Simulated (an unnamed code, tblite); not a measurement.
Cs$_{2}$InAgCl$_{6}$: GFN2-xTB, run from Python

These are simulated results from tblite 0.8.0, not measurements. The cell began as a measured structure and was relaxed with r2SCAN in plane waves (unnamed code). All runs are without spin polarisation.

The symmetry is Fm-3m (No. 225, cubic); conventional cell a = 10.518 Å, 29.09 Å³ an atom. Around Cs lie 12 Cl at 3.72 Å; around In lie 6 Cl at 2.54 Å; around Ag lie 6 Cl at 2.72 Å; around Cl lie 1 In at 2.54 Å and 1 Ag at 2.72 Å and 4 Cs at 3.72 Å.

tblite solves periodic systems at the zone centre alone, so the script builds a cluster of 1×1×1 conventional cells (40 atoms), which folds in a coarse mesh of k points.

run.py reads:

```python
import json
from ase import Atoms
from ase.build import make_supercell
from ase.units import Bohr, GPa, Hartree
from tblite.interface import Calculator

atoms = Atoms(['Cs', 'Cs', 'In', 'Ag', 'Cl', 'Cl', 'Cl', 'Cl', 'Cl', 'Cl'],
              cell=[[0.0, 5.25887542, 5.25887542], [5.25887542, 0.0, 5.25887542], [5.25887542, 5.25887542, 0.0]],
              scaled_positions=[[0.25, 0.25, 0.25], [0.75, 0.75, 0.75], [0.0, 0.0, 0.0], [0.5, 0.5, 0.5], [0.758664814, 0.241335186, 0.241335186], [0.241335186, 0.758664814, 0.241335186], [0.241335186, 0.758664814, 0.758664814], [0.758664814, 0.241335186, 0.758664814], [0.241335186, 0.241335186, 0.758664814], [0.758664814, 0.758664814, 0.241335186]],
              pbc=True)
cluster = make_supercell(atoms, [[-1, 1, 1], [1, -1, 1], [1, 1, -1]])
calc = Calculator('GFN2-xTB', cluster.numbers, cluster.positions / Bohr, lattice=cluster.cell[:] / Bohr, periodic=cluster.pbc)
calc.set('temperature', 0.02 / Hartree)
calc.set('max-iter', 150)
res = calc.singlepoint()
levels = res.get('orbital-energies') * Hartree
nv = round(res.get('orbital-occupations').sum() / 2)
cells = len(cluster) // len(atoms)
out = {'energy_per_cell': res.get('energy') * Hartree / cells, 'homo': levels[nv - 1], 'lumo': levels[nv],
       'stress': (-res.get('virial') * Hartree / cluster.get_volume() / GPa).tolist(), 'charges': res.get('charges')[:len(atoms)].tolist(), 'electrons': 2 * nv / cells}
json.dump(out, open('results.json', 'w'))
for key, value in out.items():
    print(key, value)
```

Command: `python run.py`.

Output:

```
------------------------------------------------------------
  cycle        total energy    energy error   density error
------------------------------------------------------------
      1     -133.1187076833  -1.3316872E+02   2.4989267E-01
      2     -133.4241233581  -3.0541567E-01   1.4235888E-01
      3     -133.2760427426   1.4808062E-01   9.5372314E-02
      4     -133.9926013104  -7.1655857E-01   5.2517259E-02
      5     -134.0232094076  -3.0608097E-02   3.5928931E-02
      6     -134.0111441306   1.2065277E-02   2.2189579E-02
      7     -134.0324752989  -2.1331168E-02   9.2659991E-03
      8     -134.0351519354  -2.6766365E-03   1.8137064E-03
      9     -134.0352936103  -1.4167490E-04   6.3284649E-04
     10     -134.0352876072   6.0031160E-06   7.0152398E-04
     11     -134.0353034373  -1.5830058E-05   2.6885575E-04
     12     -134.0353036812  -2.4387776E-07   1.6208600E-04
     13     -134.0353046544  -9.7325284E-07   9.5601082E-05
     14     -134.0353048337  -1.7928309E-07   5.2480492E-05
     15     -134.0353048692  -3.5547174E-08   2.5112375E-05
     16     -134.0353048927  -2.3493243E-08   8.2297131E-06
------------------------------------------------------------

energy_per_cell -911.821605582486
homo -10.238385038011112
lumo -10.087706103505493
stress [[-4.29326550451426, -8.754274581053591e-07, -8.754274921176476e-07], [-8.754274581455843e-07, -4.293265504514343, -8.754275032058809e-07], [-8.754274921278729e-07, -8.754275032071e-07, -4.293265504514123]]
charges [0.67654944185551, 0.6765454692762994, -0.060542025195762905, 0.14970604325076153, -0.24037535164969123, -0.24037535164963839, -0.2403757197149437, -0.24037571971490473, -0.24037535163133297, -0.24037571969659172]
electrons 58.0
```

The cycle table is in hartree for the whole cluster, and the lines after it are in eV (the energy for one cell). The printed stress is in GPa and positive in compression, and the pressure is its mean diagonal.

GFN2-xTB gives a gap of 0.15 eV. On the same cell, plane-wave PBE (unnamed code, 4×4×4 k points and the special points) gives a gap of 1.05 eV and r2SCAN a gap of 1.61 eV; on shared hosts these took about 13 and 31 core-seconds on the 10-atom cell. Spin-orbit coupling, left out in all these runs, can cut or reorder the gap by tenths of an eV, up to about 1 eV with Pb or Bi. xTB was fitted to molecules, so gaps, charges and pressures of solids can be far off, and the gap also depends on the size of the cluster.

The same script was run on cells scaled at fixed shape and fractional coordinates:

```json
{"volume (Å³/atom)": "25.60", "energy (meV/atom)": "-72.6", "pressure (GPa, positive in compression)": "-2.02", "gap (eV)": "0.74"}
{"volume (Å³/atom)": "27.34", "energy (meV/atom)": "-42.4", "pressure (GPa, positive in compression)": "-3.45", "gap (eV)": "0.37"}
{"volume (Å³/atom)": "29.09", "energy (meV/atom)": "0.0", "pressure (GPa, positive in compression)": "-4.29", "gap (eV)": "0.15"}
{"volume (Å³/atom)": "30.83", "energy (meV/atom)": "49.3", "pressure (GPa, positive in compression)": "-4.73", "gap (eV)": "0.09"}
{"volume (Å³/atom)": "32.58", "energy (meV/atom)": "102.2", "pressure (GPa, positive in compression)": "-5.01", "gap (eV)": "0.06"}
```

The minimum lies beyond the smallest of these volumes.

xTB was fitted mostly to molecules, and a small cluster samples few k points, so gaps, pressures and kinks along a curve can be far from a solid's.

The runs are scalar-relativistic, without spin-orbit coupling.
